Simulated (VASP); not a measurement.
# MgRh (Pm-3m) in VASP: further runs, part 2 of 2

VASP 6.6.1. Earlier steps stand in the parts before.

**5. Single point, PBE**

Contents of INCAR:

```
PREC = Accurate
ENCUT = 520
EDIFF = 1E-6
ISMEAR = 1
SIGMA = 0.2
LREAL = F
LASPH = T
NELM = 100
ALGO = Normal
ISIF = 2
LWAVE = F
LCHARG = F
GGA = PE
ADDGRID = F
```

Contents of KPOINTS:

```
Automatic mesh
0
Gamma
  6 6 6
```

Contents of POSCAR:

```
MgRh
1.0
    3.0992000000      0.0000000000      0.0000000000
    0.0000000000      3.0992000000      0.0000000000
    0.0000000000      0.0000000000      3.0992000000
Rh Mg
1 1
Direct
    0.5153630000      0.4723200000      0.5351460000
   -0.0017290000     -0.0052440000     -0.0187510000
```

Potentials or basis: VASP PAW PBE potentials, release 64 (Rh_pv, Mg).

Launch:

```console
cat potpaw_PBE.64/Rh_pv/POTCAR potpaw_PBE.64/Mg/POTCAR > POTCAR
mpirun -np 1 vasp_std > vasp.out
```

OUTCAR:

```text
PREC = Accurate
   ENCUT = 520
   EDIFF = 1E-6
   ISMEAR = 1
   LREAL = F
   LASPH = T
   NELM = 100
   ISIF = 2
   GGA = PE

 Found    112 irreducible k-points:

 Following reciprocal coordinates:
            Coordinates               Weight
  0.000000  0.000000  0.000000      1.000000
  0.166667  0.000000  0.000000      2.000000
  0.000000  0.166667  0.000000      2.000000
  0.000000  0.000000  0.166667      2.000000
  0.333333  0.000000  0.000000      2.000000
  0.000000  0.333333  0.000000      2.000000
   k-points           NKPTS =    112   k-points in BZ     NKDIM =    112   number of bands    NBANDS=     12
   number of dos      NEDOS =    301   number of ions     NIONS =      2
   total plane-waves  NPLWV =  13824
   dimension x,y,z NGX =    24 NGY =   24 NGZ =   24
   dimension x,y,z NGXF=    48 NGYF=   48 NGZF=   48
   ions per type =               1   1
   NGX,Y,Z   is equivalent  to a cutoff of  12.87, 12.87, 12.87 a.u.
   NGXF,Y,Z  is equivalent  to a cutoff of  25.75, 25.75, 25.75 a.u.
 SYSTEM =  unknown system
   PREC   = accura    normal or accurate (medium, high low for compatibility)
   ISTART =      0    job   : 0-new  1-cont  2-samecut
   ICHARG =      2    charge: 1-file 2-atom 10-const
   ISPIN  =      1    spin polarized calculation?
   LNONCOLLINEAR =      F non collinear calculations
[... 69 lines left out ...]
      8       6.5847      1.65186
      9       6.5853      1.64800
     10      15.0037      0.00000
     11      15.0751      0.00000
     12      15.1444      0.00000
[... 61 lines left out ...]
 k-point     6 :       0.0000    0.3333    0.0000
  band No.  band energies     occupation
      1     -38.4366      2.00000
      2     -38.3629      2.00000
      3     -38.3531      2.00000
      4       1.5337      2.00000
      5       4.2453      2.00000
      6       4.3865      2.00000
      7       5.7388      2.00000
      8       5.7667      2.00000
      9       6.6776      0.93251
     10       9.7016     -0.00000
     11      16.5219      0.00000
     12      17.3826      0.00000

 [... further k-points ...]

------------------------ aborting loop because EDIFF is reached ----------------------------------------

  FORCE on cell =-STRESS in cart. coord.  units (eV):
  Direction    XX          YY          ZZ          XY          YZ          ZX
  --------------------------------------------------------------------------------------
  -------------------------------------------------------------------------------------
  Total        0.7776851      0.7569324      0.5352481     -0.0687024     -0.1991301      0.1528160
  in kB       41.8567519     40.7398001     28.8082505     -3.6977157    -10.7176299      8.2249013
  external PRESSURE =      37.1349342 kB  Pullay stress =       0.0000000 kB

 VOLUME and BASIS-vectors are now :
 -----------------------------------------------------------------------------
  energy-cutoff  :      520.00
  volume of cell :       29.77
      direct lattice vectors                 reciprocal lattice vectors
     3.099200000  0.000000000  0.000000000     0.322663913  0.000000000  0.000000000
     0.000000000  3.099200000  0.000000000     0.000000000  0.322663913  0.000000000
     0.000000000  0.000000000  3.099200000     0.000000000  0.000000000  0.322663913

 POSITION                                       TOTAL-FORCE (eV/Angst)
 -----------------------------------------------------------------------------------
      1.59721      1.46381      1.65852        -0.328939      0.429219     -0.965229
      3.09384      3.08295      3.04109         0.328939     -0.429219      0.965229
 -----------------------------------------------------------------------------------
    total drift:                                0.000012      0.000065     -0.000037

  FREE ENERGIE OF THE ION-ELECTRON SYSTEM (eV)
  ---------------------------------------------------
  free  energy   TOTEN  =        -9.5836591959 eV

  energy  without entropy=       -9.5899806785  energy(sigma->0) =       -9.58576636
```

It took 20 s on 1 thread of Intel Xeon Platinum 8259CL at 2.50GHz (Skylake/Cascade Lake), shared host; peak memory 0.17 GiB.

These settings aren't checked as converged: the numbers below hold their error.

What came out:

- Free energy: -9.5837 eV
- Pressure: 3.7 GPa
- Largest force: 1.106 eV/Å
- Band gap on the k mesh: none (metal or under the smearing width)

**6. Single point, PBE**

INCAR: that of step 5 with these lines changed.

```diff
@@ -1,3 +1,3 @@
 PREC = Accurate
-ENCUT = 520
+ENCUT = 340
 EDIFF = 1E-6
```

Contents of KPOINTS:

```
Automatic mesh
0
Gamma
  8 8 8
```

Contents of POSCAR:

```
MgRh
1.0
    3.0992000000      0.0000000000      0.0000000000
    0.0000000000      3.0992000000      0.0000000000
    0.0000000000      0.0000000000      3.0992000000
Rh Mg
1 1
Direct
    0.5000000000      0.5000000000      0.5000000000
    0.0000000000      0.0000000000      0.0000000000
```

Potentials or basis: VASP PAW PBE potentials, release 64 (Rh_pv, Mg).

Launch:

```console
cat potpaw_PBE.64/Rh_pv/POTCAR potpaw_PBE.64/Mg/POTCAR > POTCAR
mpirun -np 1 vasp_std > vasp.out
```

OUTCAR:

```text
PREC = Accurate
   ENCUT = 340
   EDIFF = 1E-6
   ISMEAR = 1
   LREAL = F
   LASPH = T
   NELM = 100
   ISIF = 2
   GGA = PE

 Found     35 irreducible k-points:

 Following reciprocal coordinates:
            Coordinates               Weight
  0.000000  0.000000  0.000000      1.000000
  0.125000  0.000000  0.000000      6.000000
  0.250000  0.000000  0.000000      6.000000
  0.375000  0.000000  0.000000      6.000000
  0.500000  0.000000  0.000000      3.000000
[... 166 lines left out ...]
 [... further k-points ...]

------------------------ aborting loop because EDIFF is reached ----------------------------------------

  FORCE on cell =-STRESS in cart. coord.  units (eV):
  Direction    XX          YY          ZZ          XY          YZ          ZX
  --------------------------------------------------------------------------------------
  -------------------------------------------------------------------------------------
  Total        0.3381368      0.3381368      0.3381368      0.0000000      0.0000000     -0.0000000
  in kB       18.1992783     18.1992783     18.1992783      0.0000000      0.0000000     -0.0000000
  external PRESSURE =      18.1992783 kB  Pullay stress =       0.0000000 kB

 VOLUME and BASIS-vectors are now :
 -----------------------------------------------------------------------------
  energy-cutoff  :      340.00
  volume of cell :       29.77
      direct lattice vectors                 reciprocal lattice vectors
     3.099200000  0.000000000  0.000000000     0.322663913  0.000000000  0.000000000
     0.000000000  3.099200000  0.000000000     0.000000000  0.322663913  0.000000000
     0.000000000  0.000000000  3.099200000     0.000000000  0.000000000  0.322663913

 POSITION                                       TOTAL-FORCE (eV/Angst)
 -----------------------------------------------------------------------------------
      1.54960      1.54960      1.54960         0.000000      0.000000      0.000000
      0.00000      0.00000      0.00000         0.000000      0.000000      0.000000
 -----------------------------------------------------------------------------------
    total drift:                               -0.000000      0.000000     -0.000000

  FREE ENERGIE OF THE ION-ELECTRON SYSTEM (eV)
  ---------------------------------------------------
  free  energy   TOTEN  =        -9.6301176903 eV

  energy  without entropy=       -9.6278353101  energy(sigma->0) =       -9.62935690
```

OSZICAR:

```text
N       E                     dE             d eps       ncg     rms          rms(c)
DAV:   1     0.785930921925E+02    0.78593E+02   -0.88136E+03  1020   0.978E+02
DAV:   2    -0.866956006650E+01   -0.87263E+02   -0.83045E+02   928   0.281E+02
DAV:   3    -0.986493662367E+01   -0.11954E+01   -0.11879E+01   968   0.373E+01
DAV:   4    -0.987179098573E+01   -0.68544E-02   -0.68530E-02   904   0.289E+00
DAV:   5    -0.987188609002E+01   -0.95104E-04   -0.95104E-04   960   0.345E-01    0.541E+00
DAV:   6    -0.970066569149E+01    0.17122E+00   -0.14037E+00   868   0.141E+01    0.176E+00
DAV:   7    -0.963896790402E+01    0.61698E-01   -0.20392E-01   884   0.542E+00    0.126E+00
DAV:   8    -0.963022508828E+01    0.87428E-02   -0.11532E-02   868   0.136E+00    0.933E-02
DAV:   9    -0.963012424682E+01    0.10084E-03   -0.18450E-04  1008   0.149E-01    0.580E-02
DAV:  10    -0.963011794955E+01    0.62973E-05   -0.85274E-06   916   0.376E-02    0.293E-03
DAV:  11    -0.963011769031E+01    0.25923E-06   -0.53096E-07   464   0.894E-03
   1 F= -.96301177E+01 E0= -.96293569E+01  d E =-.228238E-02
```

It took 6.2 s on 1 thread of Intel Xeon Platinum 8259CL at 2.50GHz (Skylake/Cascade Lake), shared host; peak memory 0.12 GiB.

The run converged, but some of its settings lie outside the range that counts as converged, so its numbers aren't taken as properties of the crystal.

What came out:

```
Free energy            : -9.6301 eV
Pressure               : 1.8 GPa
Band gap on the k mesh : none (metal or under the smearing width)
```
